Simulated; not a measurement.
Debugging a band structure of MgAlB4, space group P6/mmm (unnamed code's Python interface).

The script reads `mgalb4.extxyz`:
```text
6
Lattice="3.02732211 0.0 0.0 -1.51366105 2.62173785 0.0 0.0 0.0 6.721942" Properties=species:S:1:pos:R:3 pbc="T T T"
Mg    0.00000000    0.00000000    3.36097100
Al    0.00000000    0.00000000    0.00000000
B     1.51366107    0.87391261    1.57086407
B    -0.00000002    1.74782524    5.15107793
B    -0.00000002    1.74782524    1.57086407
B     1.51366107    0.87391261    5.15107793
```

Script `mgalb4.py`:
```python
import sys

import dft as az
import numpy as np

xtal = az.Crystal.from_extxyz("mgalb4.extxyz")

path = [
    ("G", (0.0, 0.0, 0.0)),
    ("M", (0.5, 0.0, 0.0)),
    ("K", (0.33333, 0.33333, 0.0)),
    ("G", (0.0, 0.0, 0.0)),
    ("A", (0.0, 0.0, 0.5)),
]
model = (
    xtal.calculation()
    .functional("pbe")
    .basis(18 * az.Ha)
    .kpoints(mesh=(8, 8, 3))
    .occupations("Gaussian", width=0.1)
    .band_structure([point for _, point in path], intervals=10)
    .scf(extra_bands=8)
)
try:
    done = model.run(threads=1)
except az.NonConvergedError as error:
    sys.exit(f"no convergence: {error}")
except az.RefusalError as error:
    sys.exit(f"input refused: {error}")
r = done.report

print("%-22s %14.5f eV" % ("F = E - TS", r["free_energy_ev"]))
print("%-22s %14.5f eV" % ("E", r["internal_energy_ev"]))
print("%-22s %14.5f eV" % ("Harris-Foulkes", r["harris_foulkes_ev"]))
print("%-22s %14.5f eV" % ("Fermi level", r["fermi_energy_ev"]))

bands = done.band_structure
fermi = bands.fermi_energy_ev
print(f"zero of the bands: {fermi:.3f} eV, the Fermi level found on the SCF mesh")
for spin, channel in enumerate(bands.channels):
    levels = channel.eigenvalues_ev - fermi
    crossing = [b for b in range(levels.shape[1]) if levels[:, b].min() < 0 < levels[:, b].max()]
    print(f"channel {spin}: bands that cross the Fermi level on this path:", [b + 1 for b in crossing] or "none")
    shown = crossing or sorted(np.argsort(np.abs(levels).min(axis=0))[:2])
    for k, row in zip(bands.kpoints_frac, levels[:, shown]):
        print(f"{k[0]:7.3f} {k[1]:7.3f} {k[2]:7.3f}  ", " ".join(f"{e:8.3f}" for e in row))
```

```console
$ python mgalb4.py
F = E - TS                -3085.85136 eV
E                         -3085.84749 eV
Harris-Foulkes            -3085.85136 eV
Fermi level                  10.87799 eV
Traceback (most recent call last):
  File "mgalb4.py", line 38, in <module>
    fermi = bands.fermi_energy_ev
            ^^^^^^^^^^^^^^^^^^^^^
AttributeError: 'builtin_function_or_method' object has no attribute 'fermi_energy_ev'
$ echo $?
1
```

Find the fault and give the corrected script.

The fault: a method is named but not called. Mended:

```diff
--- before
+++ after
@@ -36,3 +36,3 @@
 
-bands = done.band_structure
+bands = done.band_structure()
 fermi = bands.fermi_energy_ev
```

The mended script runs so:

```console
$ python mgalb4.py
F = E - TS                -3085.85136 eV
E                         -3085.84749 eV
Harris-Foulkes            -3085.85136 eV
Fermi level                  10.87799 eV
zero of the bands: 10.878 eV, the Fermi level found on the SCF mesh
channel 0: bands that cross the Fermi level on this path: [13]
  0.000   0.000   0.000      0.608
  0.050   0.000   0.000      0.644
  0.100   0.000   0.000      0.760
  0.150   0.000   0.000      0.956
  0.200   0.000   0.000      1.223
  0.250   0.000   0.000      1.526
  0.300   0.000   0.000      0.456
  0.350   0.000   0.000     -0.735
  0.400   0.000   0.000     -1.361
  0.450   0.000   0.000     -0.845
  0.500   0.000   0.000     -0.608
  0.483   0.033   0.000     -0.591
  0.467   0.067   0.000     -0.541
  0.450   0.100   0.000     -0.457
  0.433   0.133   0.000     -0.340
  0.417   0.167   0.000     -0.190
  0.400   0.200   0.000     -0.006
  0.383   0.233   0.000      0.210
  0.367   0.267   0.000      0.458
  0.350   0.300   0.000      0.739
  0.333   0.333   0.000      0.873
  0.300   0.300   0.000      0.329
  0.267   0.267   0.000     -0.459
  0.233   0.233   0.000     -1.123
  0.200   0.200   0.000     -0.040
  0.167   0.167   0.000      1.158
  0.133   0.133   0.000      1.527
  0.100   0.100   0.000      1.113
  0.067   0.067   0.000      0.821
  0.033   0.033   0.000      0.657
  0.000   0.000   0.000      0.608
  0.000   0.000   0.050      0.681
  0.000   0.000   0.100      0.889
  0.000   0.000   0.150      1.207
  0.000   0.000   0.200      1.610
  0.000   0.000   0.250      2.074
  0.000   0.000   0.300      2.582
  0.000   0.000   0.350      3.121
  0.000   0.000   0.400      3.675
  0.000   0.000   0.450      4.210
  0.000   0.000   0.500      4.477
```

Caveats:
- Total energies depend on the potentials; only differences at equal settings carry meaning. A total without «per atom» is that of the cell as typed.
- The mesh is modest for a metal, so energies can be off by several to tens of meV an atom and pressures by half a GPa or more; differences at equal mesh fare better.
- Only differences from the Fermi energy are physical; the zero of the scale is a convention.
- This cell is a computed structure, which may not be the phase found in nature.
- Levels are Kohn-Sham eigenvalues on this mesh.
- It ran for 1.8 s on 1 thread of Intel(R) Xeon(R) 6975P-C (Granite Rapids) (shared host), peak memory 0.39 GiB.

(Lines on the test bed's own set-up are left out of the output.)
